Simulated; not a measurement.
Li₂Se (started from an entry of an open crystallographic database), relaxed with r2SCAN in a plane-wave code. It is cubic, Fm-3m (No. 225); a = 5.987 Å in the conventional setting, 17.88 Å³ an atom. Li has 4 Se at 2.59 Å; Se has 8 Li at 2.59 Å.

The axes x, y and z are those of this cell:
```
Li Se
1.0
     0.00000    2.99346    2.99346
     2.99346    0.00000    2.99346
     2.99346    2.99346    0.00000
Li Se
2 1
Direct
  0.25000 0.25000 0.25000
  0.75000 0.75000 0.75000
  0.00000 0.00000 0.00000
```

Unstrained: PBE gives an indirect gap of 2.974 eV, from Γ to X; the least direct gap is 3.419 eV at Γ. r2SCAN gives an indirect gap of 3.478 eV, from Γ to X; the least direct gap is 4.097 eV at Γ. The HSE06 gap is indirect, 3.816 eV (Γ to X), below the direct gap of 4.383 eV at Γ. Meshes: PBE 8×8×8, r2SCAN 8×8×8, HSE06 6×6×6. Strains are changes of length per length. After each strain the atoms were relaxed again with r2SCAN within the symmetry that the strain leaves, so tilts or polar shifts that break it weren't tested; points keep the names that they have in the unstrained zone. Spin-unpolarised throughout; all numbers are computed.

Problem. Apply uniaxial +4.19 % along y, other directions held. How far does the gap move, against the unstrained cell?

Solution. PBE: the gap goes from 2.974 to 2.907 eV (-0.067 eV); with r2SCAN the top three valence levels at Γ, degenerate before, become 2+1 from the top over 145 meV. r2SCAN: the gap goes from 3.478 to 3.405 eV (-0.073 eV). HSE06: the gap goes from 3.816 to 3.744 eV (-0.072 eV). The r2SCAN energy rises by 6.8 meV an atom.

Problem. For epitaxial -1.25 % in the xy plane, how far does the free direction move, and what happens to the gap?

Solution. The normal strain at zero normal stress is +0.62 %, 0.50 of the in-plane strain with the sign turned. PBE: the gap goes from 2.974 to 2.912 eV (-0.062 eV); with r2SCAN the top three valence levels at Γ, degenerate before, become 2+1 from the top over 67 meV. r2SCAN: the gap goes from 3.478 to 3.416 eV (-0.062 eV). HSE06: the gap goes from 3.816 to 3.753 eV (-0.063 eV).

The runs are scalar-relativistic, without spin-orbit coupling.

The meshes of the hybrids are coarse, so their gaps aren't converged to the digits shown.

The splittings at Γ are without spin-orbit coupling, which regroups them where it is of like size or larger.

Wall time of the runs with 3 atoms in the input: PBE single point (3 runs), 0.63 to 5.2 s each; r2SCAN single point (3 runs), 1.5 to 9.3 s each; HSE06 single point (3 runs), 29 s to 4.5 min each. They ran on 4 threads of Arm Neoverse V2 or Intel Xeon at 2.5 GHz (Skylake/Cascade Lake). Launch command: `dft run input.yaml --threads 4 --pin off --max-ram 5529MiB --backend cpu --events-out ev --progress --plain --runs-dir out`. The times give a sense of scale, and aren't a controlled comparison. The hosts were shared, and the program was a development build.
